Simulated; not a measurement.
# TmP: single point with PBE

Crystal: TmP.

```
Tm P
1.0
     0.00000    2.78784    2.78784
     2.78784    0.00000    2.78784
     2.78784    2.78784    0.00000
Tm P
1 1
Direct
  0.98584 0.01193 0.00661
  0.50221 0.50439 0.51124
```

The cell comes from a database or a generator and needn't be the stable form of this composition.

The cell isn't the ideal one: atoms moved at random, drawn with an rms of 0.05 Å.

```json
{
 "Program": "unnamed code",
 "Task": "single point",
 "Functional": "PBE",
 "Potentials or basis": "built-in PAW",
 "Cutoff": "420 eV (not typed: the program's choice for these potentials)",
 "k mesh": "8 × 8 × 8",
 "Occupations": "fermi-dirac, width 0.05 eV",
 "Spin": "collinear spin, ferromagnetic start",
 "Starting moments": "[2.0, 0.0] μB"
}
```

```
Pressure               : 2.3 GPa
Band gap on the k mesh : none (metal or under the smearing width)
Net moment             : 1.69 μB per cell
Absolute moment        : 1.69 μB per cell
Site moments           : Tm +1.61; P +0.04 μB
```

Stress tensor (GPa, compression positive):
```
 2.16  0.02  0.01
 0.02  2.57 -0.05
 0.01 -0.05  2.23
```

Levels at points of the mesh, in eV from the Fermi level:
Spin up:
| k point | band 12 | band 13 | band 14 | band 15 | band 16 | band 17 | band 18 | band 19 |
| --- | --- | --- | --- | --- | --- | --- | --- | --- |
| (0.00, 0.00, 0.00) | -1.40 | 1.17 | 1.18 | 1.19 | 2.55 | 2.59 | 2.59 | 3.43 |
| (0.00, 0.00, -0.50) | -1.47 | -1.42 | -1.42 | -1.41 | 4.79 | 5.82 | 5.84 | 5.86 |
| (0.00, -0.50, 0.00) | -1.46 | -1.43 | -1.43 | -1.41 | 4.79 | 5.83 | 5.84 | 5.86 |
| (0.00, -0.50, -0.50) | -1.45 | -1.45 | -0.06 | 0.04 | 0.47 | 4.53 | 4.75 | 6.90 |
| (-0.50, 0.00, 0.00) | -1.45 | -1.43 | -1.42 | -1.39 | 4.80 | 5.83 | 5.84 | 5.86 |
| (-0.50, 0.00, -0.50) | -1.45 | -1.45 | 0.03 | 0.06 | 0.36 | 4.53 | 4.75 | 6.90 |
| (-0.50, -0.50, 0.00) | -1.45 | -1.45 | -0.05 | 0.06 | 0.45 | 4.53 | 4.75 | 6.90 |
| (-0.50, -0.50, -0.50) | -1.45 | -1.44 | -1.43 | -1.41 | 4.80 | 5.83 | 5.84 | 5.86 |
Spin down:
```
              k point  band 9  band 10  band 11  band 12  band 13  band 14  band 15  band 16  band 17  band 18
   (0.00, 0.00, 0.00)   -0.59    -0.28    -0.28    -0.16     1.43     1.52     1.53     2.66     2.70     2.71
  (0.00, 0.00, -0.50)   -0.69    -0.66    -0.64    -0.60    -0.07    -0.01     0.02     4.91     5.99     6.01
  (0.00, -0.50, 0.00)   -0.69    -0.66    -0.64    -0.61    -0.07    -0.01     0.02     4.91     5.99     6.01
 (0.00, -0.50, -0.50)   -0.65    -0.64    -0.38    -0.06    -0.01     0.24     0.55     0.65     4.66     4.92
  (-0.50, 0.00, 0.00)   -0.68    -0.68    -0.62    -0.59    -0.07    -0.01    -0.01     4.92     6.00     6.01
 (-0.50, 0.00, -0.50)   -0.65    -0.64    -0.38    -0.05    -0.01     0.34     0.48     0.60     4.65     4.92
 (-0.50, -0.50, 0.00)   -0.65    -0.64    -0.38    -0.06    -0.01     0.27     0.51     0.66     4.66     4.92
(-0.50, -0.50, -0.50)   -0.68    -0.66    -0.64    -0.61    -0.07    -0.01     0.02     4.92     6.00     6.00
```

Run time: 66 s on 2 threads of Arm Neoverse V2, with other jobs on the host, peak memory 0.6 GiB.

Caveat: the magnetic or orbital state may not be the lowest; spin-orbit coupling is left out, which moves the levels of the heavy elements; without U or exact exchange the f levels are misplaced, which can close gaps and shift moments and volumes. The state reached can hang on the start; a lower one may exist.
